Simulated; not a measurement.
# Te2Pd (Merenskyite): the effect of target pressure

The system is Te2Pd (Merenskyite).

```
CELL_PARAMETERS angstrom
4.03650 0.00000 0.00000
-2.01825 3.49571 0.00000
0.00000 0.00000 5.12620
ATOMIC_POSITIONS crystal
Te 0.66667 0.33333 0.75000
Te 0.33333 0.66667 0.25000
Pd 0.00000 0.00000 0.00000
```

Alike in all runs:

```yaml
Program: an electronic-structure code
Task: relaxation of cell and atoms
Functional: PBEsol
Potentials_or_basis: all-electron LAPW, scalar-relativistic
Basis_error_allowed: 0.002 eV/atom
k_mesh: 8 × 8 × 5
Occupations: fermi-dirac, width 0.05 eV
Spin: no spin polarisation
```

Each run relaxes the cell or the atoms first.

| target pressure | relaxed volume (Å³/atom) |
| --- | --- |
| 0 GPa | 23.93 |
| 5 GPa | 22.51 |
| 10 GPa | 21.55 |
| 20 GPa | ? |
| 30 GPa | 19.17 |

Problem. What does the run with target pressure 20 GPa give?

Solution. Relaxed volume 20.18 Å³/atom.

Worked out: In Murnaghan's law V^(-B') rises as a straight line in P. The other rows fit best with B' = 5.4, V0 = 23.93 Å³/atom and B0 = 70 GPa, which gives 20.14 Å³/atom at 20 GPa, against the run's 20.18.

Caveats: the volume moved by over 15 % (some runs).

Timing: 5 timed runs behind this (PBEsol cell relaxation; inputs of 3 atoms) needed 1.8 to 2.4 min of wall time each (median 2.1 min), on 2 threads of Intel Xeon at 2.5 GHz (Skylake/Cascade Lake). The hosts were shared, so the times are rough. The program was a development build.
